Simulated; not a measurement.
# NaBiO2: the cost of one run


1 further run of the same task is left out (set aside as unsound or not needed).

**1. Starting point**

The structure is monoclinic, space group C2/c (No. 15). Conventional cell: a = 7.392 Å, b = 7.255 Å, c = 5.882 Å, α = 90.00°, β = 127.69°, γ = 90.00°. Around Na (site symmetry 2) lie 6 O at 2.38 to 2.67 Å. Bi (site symmetry 2) is surrounded by 4 O at 2.09 to 2.36 Å. Around O (site symmetry 1) lie 2 Bi at 2.09 to 2.36 Å and 3 Na at 2.38 to 2.67 Å.

Coordinates:

```
CELL_PARAMETERS angstrom
3.69585 -3.62770 0.00000
3.69585 3.62770 0.00000
-3.59670 0.00000 4.65459
ATOMIC_POSITIONS crystal
Na 0.37450 0.62550 0.25000
Na 0.62550 0.37450 0.75000
Bi 0.88340 0.11660 0.25000
Bi 0.11660 0.88340 0.75000
O 0.86450 0.71510 0.25080
O 0.28490 0.13550 0.24920
O 0.13550 0.28490 0.74920
O 0.71510 0.86450 0.75080
```

The structure comes from the Crystallography Open Database.

**2. Functional and cell changed: r2SCAN**

The change: strain xx, yy, zz, yz, xz, xy = -2.6, +1.1, -0.2, +0.0, +0.7, +0.0 %; atoms moved by 0.25 Å root mean square, at most 0.29 Å.

input.yaml reads:

```yaml
crystal:
  lattice:
    - [3.601162323, -3.667278207, 0.024688278]
    - [3.601162323, 3.667278207, 0.024688278]
    - [-3.4734580283, 0.0, 4.6206040911]
  atoms:
    - { symbol: Na, position: [0.3489907761, 0.6510092239, 0.25] }
    - { symbol: Na, position: [0.6510092239, 0.3489907761, 0.75] }
    - { symbol: Bi, position: [0.912109454, 0.087890546, 0.25] }
    - { symbol: Bi, position: [0.087890546, 0.912109454, 0.75] }
    - { symbol: O, position: [0.9097226385, 0.6893346079, 0.2801929065] }
    - { symbol: O, position: [0.3106653921, 0.0902773615, 0.2198070935] }
    - { symbol: O, position: [0.0902773615, 0.3106653921, 0.7198070935] }
    - { symbol: O, position: [0.6893346079, 0.9097226385, 0.7801929065] }
basis:
  ecutwfc: 500
kpoints:
  mp_grid: { grid: [6, 6, 6] }
hamiltonian:
  xc: r2scan
scf:
  occupations: { method: gaussian, width: 0.02 }
output:
  forces: true
  stress: true
  eigenvalues: true
```

Launch:

```sh
$ dft run input.yaml --threads 1 --pin off --max-ram 2560MiB --backend cpu --events-out ev --progress --plain --runs-dir out
```

What time and memory should one allow on 1 thread of Arm Neoverse V1, shared host?

About 43 s, with a peak of 0.86 GiB.
